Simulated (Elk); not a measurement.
CuI (Marshite) under changes of volume

One of the cells (27.859 Å³/atom); the others are scaled copies at fixed shape and fractional positions:

```
I Cu
1.0
     0.00000    3.03150    3.03150
     3.03150    0.00000    3.03150
     3.03150    3.03150    0.00000
I Cu
1 1
Direct
  0.00000 0.00000 0.00000
  0.75000 0.75000 0.75000
```

| Item | Value |
| --- | --- |
| Program | Elk 11.2.3 (patched build) |
| Functional | LDA |
| Potentials or basis | APW+lo converged |
| rgkmax | 10 |
| k mesh | 8 × 8 × 8 |
| Occupations | fermi-dirac, width 0.05 eV |
| Spin | no spin polarisation |

| volume (Å³/atom) | energy over the lowest point (meV/atom) | gap on the mesh (eV) |
| --- | --- | --- |
| 26.188 | 0.00 | 1.11 |
| 26.745 | 8.57 | 1.05 |
| 27.302 | 20.13 | 0.99 |
| 27.859 | 34.34 | 0.94 |
| 28.417 | 50.75 | 0.89 |
| 28.974 | 69.14 | 0.84 |
| 29.531 | ? | ? |

**Question.** What does the run at 29.531 Å³/atom give?

**Answer.** Energy over the lowest point 89.19 meV/atom; gap on the mesh 0.80 eV.

Worked out: A Birch-Murnaghan fit of order 3 (a polynomial in V^(-2/3)) to the other rows has no minimum within the range. It gives 89.17 meV/atom at 29.531 Å³/atom, against the run's 89.19. A straight line through the other rows of the gap, of slope -2.66 eV per unit of ln V (its deformation potential), extrapolates to 0.79 eV, against the run's 0.80.

Energies are extrapolated to zero smearing.

Caveats: spin-orbit coupling is left out, which moves the levels of the heavy elements; some core charge leaks from the spheres.

Timing: 7 timed runs behind this (LDA equation of state; inputs of 2 atoms) took 53 to 69 s of wall time each (median 60 s), on 4 threads of AMD EPYC 7R13 (Zen 3). Launch command: `OMP_NUM_THREADS=4 elk`. The hosts were shared with other jobs, which can slow a run.
